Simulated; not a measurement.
# NaFeO₂: frozen-core PAW against all-electron methods

```yaml
crystal:
  lattice:
    - [1.50937, 0.87143, 5.31135]
    - [-1.50937, 0.87143, 5.31135]
    - [0.00000, -1.74287, 5.31135]
  atoms:
    - { symbol: Na, position: [0.00000, 0.00000, 0.00000] }
    - { symbol: Fe, position: [0.50000, 0.50000, 0.50000] }
    - { symbol: O, position: [0.22200, 0.22200, 0.22200] }
    - { symbol: O, position: [0.77800, 0.77800, 0.77800] }
```

Atoms are numbered in the order listed.

Conventional cell: a = 3.019 Å, b = 3.019 Å, c = 15.934 Å, α = 90.00°, β = 90.00°, γ = 120.00°. Na (atom 1) is surrounded by 6 O at 2.49 Å. Around Fe (atom 2) lie 6 O at 1.95 Å. O (atom 3) is surrounded by 3 Fe at 1.95 Å.

The cell comes from COD entry 1010644, which wasn't checked; take it as a given geometry. It differs from other determinations.

Semilocal functionals without U often leave such compounds metallic or with too small a gap, and the real magnetic order may differ.

The magnetic state is the one reached from the start moments; no search over orders was made, so it needn't be the ground state.

Methods: DFT, PBE, PAW with the program's default frozen-core files, scalar-relativistic; DFT, PBE, all-electron LAPW, scalar-relativistic.

For PAW: a Γ-centred 14×14×14 k mesh, Fermi–Dirac smearing of 0.05 eV, cutoff 420 eV, spin-polarised from start moments Fe2 3 μB. LAPW targets a basis error of 0.5 meV/atom. The runs share mesh, smearing and spin set-up. Plane-wave (PAW) pressures include the program's estimate of the Pulay term.

Stress and pressure are positive in compression.

Levels count from the Fermi level.

| quantity | PAW | LAPW |
| --- | --- | --- |
| pressure (GPa) | -3.05 | -2.97 |
| stress xx (GPa) | -4.45 | -4.38 |
| stress zz (GPa) | -0.24 | -0.15 |
| force on O3, z (eV/Å) | 1.489 | 1.500 |
| moment of the cell (μB) | 1.000 | 1.000 |
| highest filled spin-up level at T (eV) | ? | ? |
| lowest empty spin-up level at T (eV) | 2.035 | 2.035 |
| highest filled spin-up level at Γ (eV) | ? | -0.600 |
| lowest empty spin-up level at Γ (eV) | 1.897 | 1.899 |
| highest filled spin-up level at S0 (eV) | -0.777 | -0.781 |
| lowest empty spin-up level at S0 (eV) | 1.170 | 1.177 |

Fill in "PAW" for the row "highest filled spin-up level at T (eV)".

-0.523.

Give the missing entry: row "highest filled spin-up level at T (eV)", column "LAPW".

-0.545.

Give the missing entry: row "highest filled spin-up level at Γ (eV)", column "PAW".

-0.577.

Of two timed runs behind this (inputs of 4 atoms), the shorter took 56 s of wall time and the longer 5.6 min, on one thread (processor not recorded). The program was a development build.
